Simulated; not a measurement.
## Choice of functional: TePb

```
Te Pb
1.0
     0.00000    3.22700    3.22700
     3.22700    0.00000    3.22700
     3.22700    3.22700    0.00000
Te Pb
1 1
Direct
  0.50000 0.50000 0.50000
  0.00000 0.00000 0.00000
```

Atom numbers follow the list: Te1, Pb2.

The cell is COD entry 9008696, as deposited and not checked against the literature; nothing was relaxed.

Spin–orbit coupling is left out, though it moves levels of the heavy atoms by tenths of an eV or more.

One fixed cell is solved with several functionals by full-potential LAPW, scalar-relativistically. A positive pressure means that the functional wants a larger cell.

Numerical set-up: a Γ-centred 10×10×10 k mesh, Fermi–Dirac smearing of 0.03 eV, basis error target 0.5 meV/atom, no spin polarisation.

| setting | P (GPa) | gap over the k mesh and a high-symmetry path (eV) | lowest level at Γ above −25 eV, from the valence-band top or, without a gap, the Fermi level (eV) |
| --- | --- | --- | --- |
| PBE | 2.32 | 0.72 | -16.74 |
| LDA | -1.55 | 0.64 | -16.62 |
| PBEsol | -0.22 | 0.66 | -16.66 |
| r²SCAN | 1.71 | 1.01 | -17.44 |

Run times: 4 timed runs behind this (inputs of 2 atoms) took 25 to 31 s of wall time each, on one thread of Arm Neoverse V1 or Intel Xeon Platinum 8259CL (Skylake/Cascade Lake). The hosts were shared, and the program was a development build.
